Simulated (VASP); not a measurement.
Here is a VASP 6.6.1 calculation.

INCAR

```
  ALGO = Normal
  EDIFF = 1E-6
  ENCUT = 520
  GGA = CA
  ISIF = 2
  ISMEAR = 0
  LASPH = True
  LCHARG = False
  LREAL = False
  LWAVE = False
  NBANDS = 28
  NELM = 80
  PREC = Accurate
  SIGMA = 0.05
```

The input KPOINTS:

```
k-points
0
Gamma
  6 6 4
```

File POSCAR:

```
TlF
1.0
    3.7828300000      0.2481536480      0.0000000000
    0.2481536480      3.7828300000      0.0000000000
    0.0000000000      0.0000000000      6.1231200000
Tl F
2 2
Direct
    0.5000000000      0.0000000000      0.2539000000
    0.0000000000      0.5000000000      0.7461000000
    0.5000000000      0.0000000000      0.8574000000
    0.0000000000      0.5000000000      0.1426000000
```

Potentials or basis: VASP PAW LDA potentials, release 64 (Tl_d, F).

Run with:

```sh
$ cat potpaw_LDA.64/Tl_d/POTCAR potpaw_LDA.64/F/POTCAR > POTCAR
$ mpirun -np 1 vasp_std > vasp.out
```

**Question.** What does it give for the band gap on the k mesh?

**Answer.** 2.91 eV, indirect (least direct gap 3.10 eV).

**Question.** What does it give for the largest force?

**Answer.** 0.175 eV/Å.

Forces on the atoms (eV/Å):
```
Tl   0.000  0.000 -0.175
Tl   0.000  0.000  0.175
F    0.000  0.000  0.064
F    0.000  0.000 -0.064
```

Caveat: spin-orbit coupling is left out, which as a rule narrows the gap of such compounds by several tenths of an eV. A k mesh can miss the band edges.

Time and hardware: the LDA single point behind this (4 atoms in its input) took 65 s (wall time) on one MPI rank of Intel Xeon Platinum 8259CL (Skylake/Cascade Lake). The host was shared with other jobs.
